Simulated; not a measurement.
**MgSe: the cell at several levels of theory**

An exercise on one series of results from a longer session: the logs are not shown, and one member is left open.

Program: an electronic-structure code. PAW datasets, plane waves, zero pressure. (Simulation; spin polarisation is off.)

### The structure to begin with

Space group F-43m (No. 216), cubic; conventional cell a = 5.938 Å, 26.17 Å³ an atom. Around Mg lie 4 Se at 2.57 Å; around Se lie 4 Mg at 2.57 Å.

The structure in full:

```xyz
2
Lattice="0.0000 2.9689 2.9689 2.9689 0.0000 2.9689 2.9689 2.9689 0.0000" Properties=species:S:1:pos:R:3 pbc="T T T"
Mg    0.0000    0.0000    0.0000
Se    1.4845    1.4845    1.4845
```

The first run:

The input, input.yaml:

```yaml
crystal:
  lattice:
    - [0.0, 2.9689276942, 2.9689276942]
    - [2.9689276942, 0.0, 2.9689276942]
    - [2.9689276942, 2.9689276942, 0.0]
  atoms:
    - { symbol: Mg, position: [0.0, 0.0, 0.0] }
    - { symbol: Se, position: [0.25, 0.25, 0.25] }
kpoints:
  mp_grid: { grid: [6, 6, 6] }
hamiltonian:
  xc: pbe
scf:
  occupations: { method: fermi_dirac, width: 0.02 }
relax:
  f_tol: 0.005
  cell: {}
```

Launch:

```sh
dft run input.yaml --threads 2 --pin off --max-ram 2211MiB --backend cpu --events-out ev --progress --plain --runs-dir out
```

Steps of the session up to this table: Relaxing with PBE; Relaxation with r2SCAN; PBEsol: cell and atoms; Relaxation with LDA; Relaxing with HSE06.

One of the session's tables, all rows but one given; the rest of the session is left out.

It belongs to the step «The cells side by side». 

| level | a (Å) | volume (Å³/atom) |
| --- | --- | --- |
| PBE | 5.995 | 26.935 |
| r2SCAN | 5.947 | 26.292 |
| PBEsol | 5.937 | 26.160 |
| LDA | 5.871 | 25.300 |
| HSE06 | ? | ? |

Q: Estimate the row for HSE06 from the others.

As computed: a (Å): 5.957; volume (Å³/atom): 26.425. In the column «a (Å)» it lies between r2SCAN (5.947) and PBE (5.995).

In words: The first relaxation changed the volume by +2.9 % from the start. The volume runs from LDA (least) to PBE (most), a spread of 6.5 %, or 2.1 % in length if all axes shared it alike. The meshes differ: PBE 6×6×6, r2SCAN 6×6×6, PBEsol 6×6×6, LDA 6×6×6, HSE06 4×4×4.

Wall times with 2 atoms in the input: LDA relaxation, 4 s; PBE relaxation, 4.3 s; PBEsol relaxation, 4.8 s; r2SCAN relaxation, 9.3 s; HSE06 relaxation, 34 s. They ran on 2 threads of Arm Neoverse N1. The times give a sense of scale, and aren't a controlled comparison. The hosts were shared, and the program was a development build.
